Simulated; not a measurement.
**YbCuSb with kpoints.mp_grid.grid, hamiltonian.xc, basis.ecutwfc changed**

Level of theory: PBEsol, no spin polarisation, scalar-relativistic; plane waves to 420 eV (PAW set soft_2), k-mesh 9×9×4. These are the settings of the reference run.

Cell:

```
Cu Sb Yb
1.0
     4.45538    0.00000    0.00000
    -2.22769    3.85848    0.00000
     0.00000    0.00000    7.22242
Cu Sb Yb
2 2 2
Cartesian
  2.2277 1.2862 3.2844
  0.0000 2.5723 6.8956
  0.0000 2.5723 3.8355
  2.2277 1.2862 0.2243
  0.0000 0.0000 1.9009
  0.0000 0.0000 5.5121
```

The reference run of this cell is solved again as a single point with these keys changed:

| key | reference run | changed run |
| --- | --- | --- |
| kpoints.mp_grid.grid | [9, 9, 4] | [11, 11, 5] |
| hamiltonian.xc | pbesol | pbe |
| basis.ecutwfc | 420 | 33.1 Ry |

How far do the results move?



```
            quantity  reference run  changed run
      pressure (GPa)            0.0          4.4
largest force (eV/Å)           0.00         0.03
gap on the mesh (eV)           0.00         0.00
```

The Hamiltonian isn't the same, so energies aren't compared. It took 9 iterations from the trained starting density.

Caveats: the reference run: 4f shell without a U, which puts 4f levels too near the Fermi level; a single point, atoms not relaxed again.

Timing: of two timed runs behind this (inputs of 6 atoms), the shorter needed 8.5 s of wall time and the longer 49 s, on 8 threads of Arm Neoverse V1. For example: PBEsol cell relaxation, 49 s. Launch command: `dft run input.yaml --threads 8 --pin off --max-ram 14336MiB --backend cpu --events-out ev --progress --plain --runs-dir out`. The hosts were shared with other jobs. The program was a development build.
